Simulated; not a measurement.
ScCl, DFT, PBEsol, PAW with the program's default frozen-core files, scalar-relativistic, run on 1 thread of Arm Neoverse V1 on a shared host.

The cell is COD entry 4343683, as deposited and not checked against the literature; nothing was relaxed. The listed cell was then made from it by scaling, straining or moving an atom.

Command: `dft run input.yaml --threads 1 --pin off --max-ram 4096MiB --backend cpu --events-out ev --progress --plain --runs-dir out`

```yaml
crystal:
  lattice:
    - [1.7365008168, 1.002569214, 8.7252634]
    - [-1.7365008168, 1.002569214, 8.7252634]
    - [0.0, -2.0051384281, 8.7252634]
  atoms:
    - { symbol: Sc, position: [0.2137, 0.2137, 0.2137] }
    - { symbol: Sc, position: [0.7863, 0.7863, 0.7863] }
    - { symbol: Cl, position: [0.3914, 0.3914, 0.3914] }
    - { symbol: Cl, position: [0.6086, 0.6086, 0.6086] }
kpoints:
  mp_grid: { grid: [10, 10, 10] }
scf:
  occupations: { method: fermi_dirac, width: 0.02 }
hamiltonian:
  xc: pbesol
  pseudopotentials: { kind: paw }
output:
  forces: true
  stress: true
  eigenvalues: true
  efg: { contact_densities: true }
```

How large is the problem that the program sets up?

116 irreducible k-points, 1751 plane waves at Γ, 22 bands.

About how long does it take, and how much memory does it use?

15 s of wall time for 8 SCF iterations, with a peak of 0.49 GiB. Times on shared machines scatter by tens of per cent.

And the same cell and mesh by all-electron PAW (datasets made for this crystal), asked for forces, stress, eigenvalues, efg, on the same hardware?

67 s, peak memory 0.97 GiB.
